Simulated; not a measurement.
# Ta2Co (I4/mcm): equation of state

Aim: energy against volume of Ta2Co in PBE, for its equilibrium volume and stiffness.

Everything below comes from runs of the program. Logs are shortened: lines on timing, memory, paths and dates and some standing lists are left out, and cuts for length are marked.

### 1 Starting point

It takes space group I4/mcm (No. 140, tetragonal). The conventional cell has a = 6.084 Å, b = 6.084 Å, c = 4.966 Å, α = 90.00°, β = 90.00°, γ = 90.00°. Around Ta (site symmetry m2m) lie 4 Co at 2.60 Å and 3 Ta at 2.78 to 2.91 Å. Co (site symmetry 422) is surrounded by 2 Co at 2.48 Å and 8 Ta at 2.60 Å.

The cell comes from a database or a generator and needn't be the stable form of this composition.

### 2 Single point, PBE, collinear spin, ferromagnetic start, 14.40 Å³/atom (volume scaled by 0.94)

Input file input.yaml:

```yaml
crystal:
  lattice:
    - [-2.9800371474, 2.9800371474, 2.4320793579]
    - [2.9800371474, -2.9800371474, 2.4320793579]
    - [2.9800371474, 2.9800371474, -2.4320793579]
  atoms:
    - { symbol: Ta, position: [0.338646155, 0.838646155, 0.17729231] }
    - { symbol: Ta, position: [0.838646155, 0.661353845, 0.5] }
    - { symbol: Ta, position: [0.161353845, 0.338646155, 0.5] }
    - { symbol: Ta, position: [0.661353845, 0.161353845, 0.82270769] }
    - { symbol: Co, position: [0.75, 0.75, 0.0], spin: 2.0 }
    - { symbol: Co, position: [0.25, 0.25, 0.0], spin: 2.0 }
hamiltonian:
  xc: pbe
  pseudopotentials: { kind: paw }
magnetization:
  spin_polarized: true
kpoints:
  mp_grid: { grid: [7, 7, 7] }
scf:
  occupations: { method: fermi_dirac, width: 0.05 }
output:
  forces: true
  stress: true
  eigenvalues: true
  write_density: true
  write_potential: true
  elf: true
  volumetric_format: npy
```

Potentials or basis: built-in PAW.

On the command line:

```sh
$ dft run input.yaml --threads 2 --pin off --max-ram 5120MiB --backend cpu --events-out ev --progress --plain --runs-dir out
```

Log:

```text
Warning: RAYON_NUM_THREADS=2 ignored (pool sized by the plan → 2); use --threads N
Engine: dft, x86_64-unknown-linux-gnu
Pseudopotentials: kind: paw
Pseudopotential: Ta, paw, valence charge 13, recommended cutoff 420 eV (normal), Ta.paw
Pseudopotential: Co, paw, valence charge 17, recommended cutoff 420 eV (normal), Co.paw
Functional definition: PBE
  parameter kappa = 0.804
  parameter beta = 0.06672455060314922
  exchange = pbe_x(kappa = kappa, mu = beta*pi^2/3)
  correlation = pbe_c(beta = beta)
Crystal: 6 atoms, lattice volume = 86.394 Å³
Basis set: ecut = 420 eV, 1701 PW (Γ), exchange–correlation on 72×72×72 points (8 copies of the dense FFT grid, shifted against one another)
Bands: 54, of which v1, the nominal top of the filled ones, is band 43 counted from 1 (42 counted from 0)
Symmetry: 16 space group operations
Space group: I4/mcm (ITA 140), of the structure as read, at distance tolerance 4.4e-5 Å
Magnetic group: BNS 140.541 (UNI 1201), of the structure as read, at distance tolerance 4.4e-5 Å
k-points: 40 of 343
Non-local potential: Ta, projectors of the file, l = 0: 3, l = 1: 2, l = 2: 2, l = 3: 1
Non-local potential: Co, projectors of the file, l = 0: 3, l = 1: 2, l = 2: 3, l = 3: 1
PAW form: soft (Blöchl's): semilocal exchange-correlation on the pseudo side does not see the compensation charge
PAW one-centre angular grid: Ta, 590 points (default); XC on 64 Gauss nodes
PAW one-centre angular grid: Co, 590 points (default); XC on 64 Gauss nodes
Initial density: superposition of atomic densities (chi_scale 0.1, normalization cell)
Starting moments: Σ|m| = 4 μB on 2 of 6 sites
Initial wavefunctions: pseudopotential atomic-orbital guess
Functional: x = pbe(κ = 0.804, μ = 0.2195149727645171), c = pbe(β = 0.06672455060314922)
SCF iter   1: F=—  HF=-49982.529711 eV  |F-HF|=—  |Δ(HF+E_count)|=         —  Δρ=1.41e-1 (↑1.41e-1 ↓7.31e-2)  dr2=4.52e0  dr2_m=8.29e0  M=0.905 μB ∫|m|=1.100 μB  β_m=0.30  ethr=3.10e-3  ⟨swp⟩=5.8  Hψ=14171  notcnv=0  defer=16
Mixer restart at iter 1: flushing history
preconditioner: auto → Kerker (q_TF=auto, 2.726 Å⁻¹)  [metal: Δε(μ)=0.007 eV  Ē_g=5.410 eV  σ=0.050 eV  W_gap=0.03  n_scr=34 (ndim 8)  ℏωp=24.6 eV  f_vac=0.000  D(μ)=6.17/eV (n_scr^D=70)]
spin=Collinear: Kerker preconditioning applied to the charge; magnetization (m = ρ↑ − ρ↓) channel mixes plain (no charge-response kernel on spin).
SCF iter   2: F=—  HF=-49980.448161 eV  |F-HF|=—  |Δ(HF+E_count)|=    2.08e0  Δρ=9.42e-2 (↑7.85e-2 ↓9.42e-2)  dr2=2.77e0  dr2_m=5.53e0  M=0.619 μB ∫|m|=0.753 μB  β_m=0.63  ethr=3.10e-3  ⟨swp⟩=2.0  Hψ=7096  notcnv=0  defer=223
SCF iter   3: F=—  HF=-49982.254959 eV  |F-HF|=—  |Δ(HF+E_count)|=    1.81e0  Δρ=4.79e-2 (↑4.23e-2 ↓4.79e-2)  dr2=1.20e0  dr2_m=1.49e0  M=0.236 μB ∫|m|=0.359 μB  β_m=0.81  ethr=3.10e-3  ⟨swp⟩=2.9  Hψ=6727  notcnv=0  defer=223
SCF iter   4: F=—  HF=-49982.559382 eV  |F-HF|=—  |Δ(HF+E_count)|=   3.04e-1  Δρ=1.88e-2 (↑1.88e-2 ↓1.49e-2)  dr2=9.76e-1  dr2_m=3.72e-3  M=-0.020 μB ∫|m|=0.033 μB  β_m=0.74  ethr=1.39e-3  ⟨swp⟩=3.0  Hψ=7689  notcnv=0  defer=207
SCF iter   5: F=—  HF=-49982.405738 eV  |F-HF|=—  |Δ(HF+E_count)|=   1.54e-1  Δρ=1.13e-2 (↑1.13e-2 ↓7.67e-3)  dr2=1.65e-1  dr2_m=2.80e-3  M=-0.002 μB ∫|m|=0.039 μB  β_m=0.87  ethr=1.14e-3  ⟨swp⟩=2.1  Hψ=6276  notcnv=0  defer=206
SCF iter   6: F=—  HF=-49982.435866 eV  |F-HF|=—  |Δ(HF+E_count)|=   3.01e-2  Δρ=6.65e-3 (↑3.61e-3 ↓6.65e-3)  dr2=6.54e-2  dr2_m=2.05e-3  M=-0.010 μB ∫|m|=0.013 μB  β_m=0.94  ethr=1.92e-4  ⟨swp⟩=2.3  Hψ=6066  notcnv=0  defer=186
SCF iter   7: F=—  HF=-49982.441700 eV  |F-HF|=—  |Δ(HF+E_count)|=   5.83e-3  Δρ=1.05e-3 (↑3.90e-4 ↓1.05e-3)  dr2=6.29e-4  dr2_m=3.84e-4  M=-0.002 μB ∫|m|=0.007 μB  β_m=0.97  ethr=7.60e-5  ⟨swp⟩=2.0  Hψ=6204  notcnv=0  defer=186
SCF iter   8: F=—  HF=-49982.441858 eV  |F-HF|=—  |Δ(HF+E_count)|=   1.57e-4  Δρ=1.17e-4 (↑7.76e-5 ↓1.17e-4)  dr2=3.50e-5  dr2_m=5.35e-7  M=0.000 μB ∫|m|=0.001 μB  β_m=0.98  ethr=7.31e-7  ⟨swp⟩=2.0  Hψ=7761  notcnv=0  defer=186
SCF iter   9: F=—  HF=-49982.441857 eV  |F-HF|=—  |Δ(HF+E_count)|=   5.35e-7  Δρ=6.00e-5 (↑4.22e-5 ↓6.00e-5)  dr2=6.23e-6  dr2_m=6.88e-8  M=-0.000 μB ∫|m|=0.000 μB  β_m=0.99  ethr=4.07e-8  ⟨swp⟩=1.3  Hψ=4387  notcnv=0  defer=186
SCF iter  10: F=—  HF=-49982.441857 eV  |F-HF|=—  |Δ(HF+E_count)|=   3.24e-7  Δρ=1.18e-5 (↑1.18e-5 ↓1.12e-5)  dr2=4.16e-7  dr2_m=1.60e-10  M=0.000 μB ∫|m|=0.000 μB  β_m=1.00  ethr=7.24e-9  ⟨swp⟩=2.0  Hψ=5654  notcnv=0  defer=186
SCF iter  11: F=—  HF=-49982.441857 eV  |F-HF|=—  |Δ(HF+E_count)|=   2.12e-8  Δρ=1.49e-6 (↑1.49e-6 ↓1.21e-6)  dr2=4.45e-9  dr2_m=2.11e-11  M=0.000 μB ∫|m|=0.000 μB  β_m=0.89  ethr=4.84e-10  ⟨swp⟩=2.0  Hψ=5840  notcnv=0  defer=186
SCF iter  12: F=-49982.441857 eV  HF=-49982.441857 eV  |F-HF|=7.71e-10  |Δ(HF+E_count)|=   1.12e-9  Δρ=4.97e-7 (↑4.28e-7 ↓4.97e-7)  dr2=8.51e-10  dr2_m=1.26e-12  M=0.000 μB ∫|m|=0.000 μB  ethr=5.18e-12  ⟨swp⟩=11.5  Hψ=24643  notcnv=0
SCF 1 converged in 12 iterations: F = -49982.441857 eV  dr2 = 8.51e-10
WARN: the starting moments were not kept: the SCF closed with an absolute magnetisation of 2.7e-6 μB, where they sum to 4 μB in size (2 sites). That is at most 0.1 of that sum. Measured as dr2_m measures the in/out step, that magnetisation stands 2.2e-12 eV from none, at or under the dr2_threshold of 1.0e-7 eV: it is no larger than a step whose dr2_m would equal this threshold. The system may hold no moment; this SCF shows only that its start led to no more than that. To try another start: raise the starting moments (crystal.atoms[].spin, magnetization.per_species, magnetization.initial_magnetization, or on a non-collinear deck that types none of these the spinor_matrix: blocks that start its atoms; where the total moment is fixed, keep their sum and leave initial_magnetization as it is; typed ones take the place of any that the run laid by itself, positive ones on a crystal's lanthanoids without a Hubbard term where scf.initial_density.shell_occupations: [] is typed) or, if the notice of its spin-set hold's release reads "site moments contracting" or "site moments show no strong build", lengthen the hold (scf.mixing.spin_hold: { on: { confirm: 4 } }). Each may lead to a state that holds a moment. A second SCF, from the converged charge density, with the starting moments and any scf.initial_density.shell_occupations laid on it anew, would have followed, and was not run: the deck does not ask for one (magnetization.retry_lost_moments is false, the default). To let it run, set magnetization.retry_lost_moments: true and run the deck again, where that key's refused combinations let it; where memory then withholds it, that run's warning says so.
SCF converged after 12 iterations
Magnetization: 0.0000 μB (43.0000 up, 43.0000 down)
Absolute magnetization: 0.0000 μB (∫|ρ↑−ρ↓|, with the PAW one-centre terms)
Spin contamination: 0.0000 ħ² per cell (⟨S²⟩ above its minimum at these occupations)
Per-site moments (μB) at R_I (Å): [(1.553560175984344e-7, 1.0498383994349685), (1.5535601761121144e-7, 1.0498383994349685), (1.5535601750244495e-7, 1.0498383994349685), (1.5535601759353736e-7, 1.0498383994349685), (-5.748039728521649e-7, 1.00323273513375), (-5.74803973027672e-7, 1.00323273513375)]
Free energy (F): -49982.441857 eV
Harris-Foulkes:  -49982.441857 eV  (|F-HF|=7.71e-10)
Internal energy: -49982.403236 eV  (E = F + TS)
E sigma→0 (E₀):  -49982.422546 eV
Entropy (-TS):   -0.038621 eV (-6.437 meV/atom)
Fermi energy:    20.714273 eV
--- Per-component energies (eV) ---
  E_band       = -749.147861
  E_kinetic    = 2397.094066
  E_local      = -8905.628944  (includes V_loc(G=0)·N_el)
  E_nonlocal   = 961.340473
  E_hartree    = 3734.883054
  E_xc         = -1201.101834
  E_vxc        = -1238.964476  (∫ρ·V_xc dr)
  E_paw        = -36617.941268  (= ΣΔE_a)
  E_vpaw       = -1432.758747  (= ΣTr[D̂ρ^β])
  E_aug_tail   = 0.000813  (compensation charges beyond the density's cutoff)
  E_ewald      = -10351.049597
  E_smearing   = -0.038621  (= −TS)
  E_closure    = 0.000000  (closes the sum)
  Σ components = -49982.441857   (vs F -49982.441857, Δ=0.00e0)
--- Forces (eV/Å), atoms counted from 1 ---
  atom   1  Ta     0.14970995     0.14970995     0.00000000
  atom   2  Ta    -0.14970995     0.14970995    -0.00000000
  atom   3  Ta     0.14970995    -0.14970995     0.00000000
  atom   4  Ta    -0.14970995    -0.14970995     0.00000000
  atom   5  Co    -0.00000000     0.00000000     0.00000000
  atom   6  Co     0.00000000    -0.00000000    -0.00000000
  max |Σ_I F_I| component: 1.39e-17 eV/Å
--- Stress (GPa, compression-positive) ---
       21.173118       0.000000      -0.000000
        0.000000      21.173118       0.000000
       -0.000000       0.000000      19.987406
  P = ⅓ Tr σ = 20.7779 GPa (207.779 kbar)
--- Band table (eV; the first three rows and the last of 80) ---
  k-point 0 ↑: bands = ["-74.2918", "-74.2664", "-46.6361", "-46.5716", "-46.5045", "-46.5045", "-37.7703", "-37.5507", "-37.5507", "-37.5436", "-37.5260", "-37.5260", "-13.5935", "-13.4870", "-13.3847", "-13.3847", "-13.2941", "-13.2941", "-13.1169", "-13.0850", "-13.0142", "-12.6909", "-12.6900", "-12.6900", "11.9376", "16.0157", "16.2306", "16.5821", "16.5821", "17.5622", "17.7278", "18.4641", "18.5843", "18.9290", "18.9290", "18.9385", "19.3700", "19.3700", "19.7617", "20.1596", "20.1596", "20.3726", "20.5739", "20.5739", "21.2568", "21.8027", "21.8900", "22.1355", "22.3943", "22.8174", "22.8174", "25.5416", "25.8425", "25.8425"]
  k-point 1 ↑: bands = ["-74.2918", "-74.2664", "-46.6318", "-46.5714", "-46.5094", "-46.5046", "-37.7700", "-37.5508", "-37.5499", "-37.5436", "-37.5260", "-37.5259", "-13.5711", "-13.5169", "-13.4221", "-13.3866", "-13.2895", "-13.2470", "-13.1032", "-13.0370", "-13.0321", "-12.7358", "-12.7000", "-12.6913", "12.2005", "15.9439", "16.1501", "16.7434", "16.7984", "17.2344", "17.7386", "17.9097", "18.4106", "18.8861", "18.9341", "19.3843", "19.4866", "19.5147", "19.6438", "19.9796", "19.9853", "20.4072", "20.4691", "20.5351", "21.2305", "21.8338", "22.0517", "22.2468", "22.6369", "22.7891", "22.7966", "25.5264", "25.5920", "26.0541"]
  k-point 2 ↑: bands = ["-74.2918", "-74.2664", "-46.6215", "-46.5691", "-46.5229", "-46.5047", "-37.7693", "-37.5510", "-37.5481", "-37.5436", "-37.5260", "-37.5257", "-13.5543", "-13.4997", "-13.4844", "-13.3910", "-13.2692", "-13.1925", "-13.1040", "-13.0493", "-12.9430", "-12.8381", "-12.7283", "-12.6959", "12.9407", "15.6536", "16.5006", "16.5789", "16.7928", "17.1233", "17.3040", "17.8453", "18.3173", "18.3931", "18.8360", "19.1319", "19.3858", "19.4289", "19.8691", "19.9600", "20.1267", "20.1584", "20.5169", "20.5382", "21.0931", "21.8963", "22.2634", "22.7484", "22.8080", "22.8509", "23.2559", "24.8323", "25.6979", "26.2004"]
  k-point 39 ↓: bands = ["-74.2918", "-74.2663", "-46.5729", "-46.5618", "-46.5438", "-46.5428", "-37.7672", "-37.5471", "-37.5471", "-37.5437", "-37.5255", "-37.5255", "-13.6994", "-13.5983", "-13.3957", "-13.2579", "-13.2253", "-13.1634", "-13.1148", "-12.9529", "-12.8793", "-12.8736", "-12.8207", "-12.8033", "15.4182", "15.8155", "16.1570", "16.2273", "16.4183", "17.4887", "17.5709", "17.7604", "17.9087", "18.0088", "18.0895", "18.6272", "18.8594", "18.9597", "19.3283", "19.4795", "20.0593", "20.1348", "20.2108", "21.3717", "21.7496", "22.1793", "22.2727", "22.8738", "23.2741", "23.8337", "23.9573", "24.1943", "25.0721", "25.1510"]
```

Wall time 12 s (2 threads of INTEL XEON PLATINUM 8581C at 2.10GHz (Emerald Rapids), shared host); peak memory 0.69 GiB.

Results:

```yaml
Free_energy: -49982.4419 eV
Pressure: 20.8 GPa
Largest_force: 0.212 eV/Å
Band_gap_on_the_k_mesh: none (metal or under the smearing width)
Net_moment: 0.00 μB per cell
Absolute_moment: 0.00 μB per cell
```

Caveat: the starting moments collapsed, and a magnetic state may lie lower; the starting moments weren't kept.

### 3 Single point, PBE, collinear spin, ferromagnetic start, 14.71 Å³/atom (volume scaled by 0.96)

Edit input.yaml of step 2 so:

```diff
@@ -2,5 +2,5 @@
   lattice:
-    - [-2.9800371474, 2.9800371474, 2.4320793579]
-    - [2.9800371474, -2.9800371474, 2.4320793579]
-    - [2.9800371474, 2.9800371474, -2.4320793579]
+    - [-3.001024016, 3.001024016, 2.4492072416]
+    - [3.001024016, -3.001024016, 2.4492072416]
+    - [3.001024016, 3.001024016, -2.4492072416]
   atoms:
```

Potentials or basis: built-in PAW.

On the command line:

```sh
$ dft run input.yaml --threads 2 --pin off --max-ram 5120MiB --backend cpu --events-out ev --progress --plain --runs-dir out
```

Run time: 12 s. Hardware: 2 threads of INTEL XEON PLATINUM 8581C at 2.10GHz (Emerald Rapids), shared host; peak memory 0.69 GiB.

Results (log left out):

- Free energy: -49982.6443 eV
- Pressure: 14.6 GPa
- Largest force: 0.147 eV/Å
- Band gap on the k mesh: none (metal or under the smearing width)
- Net moment: 0.00 μB per cell
- Absolute moment: 0.00 μB per cell

Caveat: the starting moments collapsed, and a magnetic state may lie lower; the starting moments weren't kept.

### 4 Single point, PBE, collinear spin, ferromagnetic start, 15.01 Å³/atom (volume scaled by 0.98)

Edit input.yaml of step 3 so:

```diff
@@ -2,5 +2,5 @@
   lattice:
-    - [-3.001024016, 3.001024016, 2.4492072416]
-    - [3.001024016, -3.001024016, 2.4492072416]
-    - [3.001024016, 3.001024016, -2.4492072416]
+    - [-3.0217213873, 3.0217213873, 2.4660988598]
+    - [3.0217213873, -3.0217213873, 2.4660988598]
+    - [3.0217213873, 3.0217213873, -2.4660988598]
   atoms:
@@ -25,5 +25 @@
   eigenvalues: true
-  write_density: true
-  write_potential: true
-  elf: true
-  volumetric_format: npy
```

On the command line:

```sh
$ dft run input.yaml --threads 2 --pin off --max-ram 5120MiB --backend cpu --events-out ev --progress --plain --runs-dir out
```

It took 11 s on 2 threads of INTEL XEON PLATINUM 8581C at 2.10GHz (Emerald Rapids), shared host; peak memory 0.69 GiB.

It converged, with:

| Item | Value |
| --- | --- |
| Free energy | -49982.7794 eV |
| Pressure | 9.0 GPa |
| Largest force | 0.089 eV/Å |
| Band gap on the k mesh | none (metal or under the smearing width) |
| Net moment | 0.00 μB per cell |
| Absolute moment | 0.00 μB per cell |

Caveat: the starting moments collapsed, and a magnetic state may lie lower; the starting moments weren't kept.

### 5 Single point, PBE, collinear spin, ferromagnetic start, 15.32 Å³/atom

Edit input.yaml of step 4 so:

```diff
@@ -2,5 +2,5 @@
   lattice:
-    - [-3.0217213873, 3.0217213873, 2.4660988598]
-    - [3.0217213873, -3.0217213873, 2.4660988598]
-    - [3.0217213873, 3.0217213873, -2.4660988598]
+    - [-3.0421390431, 3.0421390431, 2.4827621954]
+    - [3.0421390431, -3.0421390431, 2.4827621954]
+    - [3.0421390431, 3.0421390431, -2.4827621954]
   atoms:
@@ -25 +25,5 @@
   eigenvalues: true
+  write_density: true
+  write_potential: true
+  elf: true
+  volumetric_format: npy
```

On the command line:

```sh
$ dft run input.yaml --threads 2 --pin off --max-ram 5120MiB --backend cpu --events-out ev --progress --plain --runs-dir out
```

Wall time 13 s (2 threads of INTEL XEON PLATINUM 8581C at 2.10GHz (Emerald Rapids), shared host); peak memory 0.7 GiB.

It converged, with:

```
Free energy            : -49982.8535 eV
Pressure               : 4.0 GPa
Largest force          : 0.039 eV/Å
Band gap on the k mesh : none (metal or under the smearing width)
Net moment             : 0.00 μB per cell
Absolute moment        : 0.00 μB per cell
```

Caveat: the starting moments collapsed, and a magnetic state may lie lower; the starting moments weren't kept.

### 6 Single point, PBE, collinear spin, ferromagnetic start, 15.62 Å³/atom (volume scaled by 1.02)

Edit input.yaml of step 5 so:

```diff
@@ -2,5 +2,5 @@
   lattice:
-    - [-3.0421390431, 3.0421390431, 2.4827621954]
-    - [3.0421390431, -3.0421390431, 2.4827621954]
-    - [3.0421390431, 3.0421390431, -2.4827621954]
+    - [-3.0622862464, 3.0622862464, 2.4992048083]
+    - [3.0622862464, -3.0622862464, 2.4992048083]
+    - [3.0622862464, 3.0622862464, -2.4992048083]
   atoms:
@@ -25,5 +25 @@
   eigenvalues: true
-  write_density: true
-  write_potential: true
-  elf: true
-  volumetric_format: npy
```

Potentials or basis: built-in PAW.

On the command line:

```sh
$ dft run input.yaml --threads 2 --pin off --max-ram 5120MiB --backend cpu --events-out ev --progress --plain --runs-dir out
```

Wall time 11 s (2 threads of INTEL XEON PLATINUM 8581C at 2.10GHz (Emerald Rapids), shared host); peak memory 0.68 GiB.

The run converged. Its results:

* Free energy: -49982.8726 eV
* Pressure: -0.6 GPa
* Largest force: 0.006 eV/Å
* Band gap on the k mesh: none (metal or under the smearing width)
* Net moment: 0.00 μB per cell
* Absolute moment: 0.00 μB per cell

Caveat: the starting moments collapsed, and a magnetic state may lie lower; the starting moments weren't kept.

### 7 Single point, PBE, collinear spin, ferromagnetic start, 15.93 Å³/atom (volume scaled by 1.04)

Edit input.yaml of step 6 so:

```diff
@@ -2,5 +2,5 @@
   lattice:
-    - [-3.0622862464, 3.0622862464, 2.4992048083]
-    - [3.0622862464, -3.0622862464, 2.4992048083]
-    - [3.0622862464, 3.0622862464, -2.4992048083]
+    - [-3.0821717792, 3.0821717792, 2.5154338657]
+    - [3.0821717792, -3.0821717792, 2.5154338657]
+    - [3.0821717792, 3.0821717792, -2.5154338657]
   atoms:
```

On the command line:

```sh
$ dft run input.yaml --threads 2 --pin off --max-ram 5120MiB --backend cpu --events-out ev --progress --plain --runs-dir out
```

It took 12 s on 2 threads of INTEL XEON PLATINUM 8581C at 2.10GHz (Emerald Rapids), shared host; peak memory 0.68 GiB.

It converged, with:

- Free energy: -49982.8417 eV
- Pressure: -4.7 GPa
- Largest force: 0.045 eV/Å
- Band gap on the k mesh: none (metal or under the smearing width)
- Net moment: 0.00 μB per cell
- Absolute moment: 0.00 μB per cell

Caveat: the starting moments collapsed, and a magnetic state may lie lower; the starting moments weren't kept.

[end of part 1 of 2]
